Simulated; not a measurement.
**Two states of GdTiSi**

```
Ti Gd Si
1.0
     3.99891    0.00000    0.00000
     0.00000    3.99891    0.00000
     0.00000    0.00000    7.55109
Ti Gd Si
2 2 2
Direct
  0.75000 0.25000 0.00000
  0.25000 0.75000 0.00000
  0.25000 0.25000 0.65100
  0.75000 0.75000 0.34900
  0.25000 0.25000 0.24400
  0.75000 0.75000 0.75600
```

Level: PBE, with U = 3.39 eV and J = 0.86 eV on Gd f, U = 7.05 eV and J = 0.44 eV on Ti d (all-electron-ortho-atomic projectors); 420 eV; 6×6×3 Γ-centred mesh; fermi-dirac occupations (width 0.1 eV); the program, fixed geometry.

State A: Ti1 up, Ti2 up, Gd3 up, Gd4 up (collinear spin). State B: Ti1 up, Ti2 down, Gd3 up, Gd4 up (collinear spin).

**Question.** Compare the two self-consistent states.

**Answer.** State B is lower by 24.6 meV an atom at zero smearing; in free energy at this smearing B lies -23.3 meV an atom from A.

| state | free energy (meV/atom) | largest moment in a small sphere (μB) | net moment (μB/cell) | gap on mesh (eV) | pressure (GPa) | largest force (eV/Å) |
| --- | --- | --- | --- | --- | --- | --- |
| A | 23.3 | 7.28 | 19.57 | metal | 15.4 | 1.30 |
| B | 0.0 | 7.25 | 15.95 | metal | 15.5 | 1.14 |

Origin: a database entry at a rescaled volume. Caveats: atoms or cell far from equilibrium; the state breaks the symmetry of the cell.

Of two timed runs behind this (inputs of 6 atoms), the shorter took 95 s of wall time and the longer 1.7 min, on one thread (processor not recorded). The program was a development build.
